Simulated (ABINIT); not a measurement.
A run of ABINIT 10.8.3 (patched build) is set up as follows.

File run.abi:

```
# Pseudopotentials
pp_dirpath "./"
pseudos "Ta.GGA_PBE-JTH.xml, N.GGA_PBE-JTH.xml"

# Structure
acell 3*1.0 Angstrom
rprim
     0.0000000000     2.2113230000     2.2113230000
     2.2113230000     0.0000000000     2.2113230000
     2.2113230000     2.2113230000     0.0000000000
ntypat 2
znucl 73 7
natom 2
typat 1 2
xred
     0.5000000000     0.5000000000     0.5000000000
     0.0000000000     0.0000000000     0.0000000000

# Plane-wave basis
ecut 30.0
pawecutdg 52.0

# k points
kptopt 1
ngkpt 8 8 8
nshiftk 1
shiftk 0.0 0.0 0.0

# Exchange and correlation
ixc -497498
usekden 1
pawxcdev 0

# Bands and occupations
nband 13
occopt 3
tsmear 0.05 eV

# SCF cycle
nstep 100
tolvrs 1.0e-7

# Output
iomode 3
prtwf 0
prtden 0
prteig 0
prtebands 0
```

Potentials or basis: JTH PAW PBE v2.0.

Command:

```sh
$ abinit run.abi > log 2>&1
```

Problem. What does it give for the pressure?

Solution. -3.3 GPa.

Problem. What does it give for the band gap on the k mesh?

Solution. None (metal or under the smearing width).

Caveat: the PAW data sets were made with another functional, which shifts forces and pressure a little. Spin-orbit coupling is left out, which matters for the levels of Ta.

Run time: the r2SCAN single point behind this (2 atoms in its input) took 83 s (wall time) on one thread of Arm Neoverse V2. The host was shared with other jobs.
